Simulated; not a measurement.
# NaGdS2 under changes of volume

One of the cells (23.112 Å³/atom); the others are scaled copies at fixed shape and fractional positions:

```
Gd S Na
1.0
     2.00690    1.15868    6.62600
    -2.00690    1.15868    6.62600
     0.00000   -2.31737    6.62600
Gd S Na
1 2 1
Direct
  0.50000 0.50000 0.50000
  0.75668 0.75668 0.75668
  0.24332 0.24332 0.24332
  0.00000 0.00000 0.00000
```

| Item | Value |
| --- | --- |
| Program | unnamed code |
| Functional | LDA |
| Potentials or basis | built-in PAW |
| Cutoff | 420 eV (not typed: the program's choice for these potentials) |
| k mesh | 8 × 8 × 8 |
| Occupations | fermi-dirac, width 0.05 eV |
| Spin | collinear spin, ferromagnetic start |
| Starting moments | [7.0, 0.0, 0.0, 0.0] μB |

```csv
volume (Å³/atom),energy over the lowest point (meV/atom),pressure (GPa),gap on the mesh (eV),largest force (eV/Å)
21.725,0.00,0.1,1.67,0.085
22.187,1.73,-1.3,1.65,0.046
22.650,7.27,-2.5,1.61,0.168
23.112,16.23,-3.7,1.57,0.281
23.574,28.25,-4.7,1.53,0.386
24.036,?,?,?,?
24.498,60.26,-6.4,1.45,0.574
```

Q: What does the run at 24.036 Å³/atom give?

A: Energy over the lowest point 43.03 meV/atom; pressure -5.6 GPa; gap on the mesh 1.49 eV; largest force 0.484 eV/Å.

Worked out: A Birch-Murnaghan fit of order 3 (a polynomial in V^(-2/3)) to the other rows has its minimum at 21.76 Å³/atom with B0 = V·E''(V) = 69 GPa and B' = 4.1 at fixed shape and positions, which overstates the stiffness. It gives 43.02 meV/atom at 24.036 Å³/atom, against the run's 43.03, and -dE/dV = -5.6 GPa, against -5.6. A parabola through the other rows of the gap, of slope -2.21 eV per unit of ln V there, gives 1.49 eV, against the run's 1.49.

Energies are extrapolated to zero smearing.

Caveats: spin-orbit coupling is left out, which moves the levels of the heavy elements; a cell with one magnetic atom can't hold antiferromagnetic order, which such compounds often take; without U or exact exchange the f levels are misplaced, which can shift volumes; the PAW data sets come from PBE, with cores solved anew for the run's functional, which leaves a small shift of forces and pressure.

A mesh can miss the band edges.

Cost: 7 timed runs behind this (LDA single point; inputs of 4 atoms) took 27 to 39 s of wall time each (median 30 s), on 2 threads of Intel Xeon at 2.5 GHz (Skylake/Cascade Lake). Launch command: `dft run input.yaml --threads 2 --pin off --max-ram 5632MiB --backend cpu --events-out ev --progress --plain --runs-dir out`. The hosts were shared, and the program was a development build.
